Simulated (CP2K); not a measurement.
MgAu under changes of volume

One of the cells (17.307 Å³/atom); the others are scaled copies at fixed shape and fractional positions:

```
Au Mg
1.0
     3.25900    0.00000    0.00000
     0.00000    3.25900    0.00000
     0.00000    0.00000    3.25900
Au Mg
1 1
Cartesian
  0.0000 0.0000 0.0000
  1.6295 1.6295 1.6295
```

```yaml
Program: CP2K 2026.2
Functional: LDA
Potentials_or_basis: GTH_POTENTIALS Au GTH-PADE-q11, Mg GTH-PADE-q10; TZVP-MOLOPT-PBE-GTH basis
Density_cutoff: 19048 eV
k_mesh: 8 × 8 × 8
Occupations: fermi-dirac, width 0.05 eV
Spin: no spin polarisation
```

```csv
volume (Å³/atom),energy over the lowest point (meV/atom),pressure (GPa)
16.269,10.92,5.5
16.615,?,?
16.961,0.00,0.8
17.307,0.68,-1.2
17.653,5.29,-2.9
17.999,13.30,-4.4
18.345,24.32,-5.8
```

Q: What does the run at 16.615 Å³/atom give?

A: Energy over the lowest point 3.80 meV/atom; pressure 3.0 GPa.

Worked out: A Birch-Murnaghan fit of order 3 (a polynomial in V^(-2/3)) to the other rows has its minimum at 17.06 Å³/atom with B0 = V·E''(V) = 91 GPa and B' = 3.3. It gives 3.21 meV/atom at 16.615 Å³/atom, against the run's 3.80, and -dE/dV = 2.5 GPa, against 3.0.

Energies are extrapolated to zero smearing.

Caveats: with these potentials and basis sets, volumes of gold and of layered tellurides can stand 1.5 % and more from those of plane-wave programs; the basis of atomic orbitals isn't converged, which shifts pressures, moduli and gaps.

Timing: 7 timed runs behind this (LDA single point; inputs of 2 atoms) took 2.4 to 3.2 min of wall time each (median 2.8 min), on one thread of AMD EPYC 7571. Launch command: `OMP_NUM_THREADS=1 cp2k.psmp -i mgau_eos.inp -o mgau_eos.out`. The hosts were shared with other jobs.
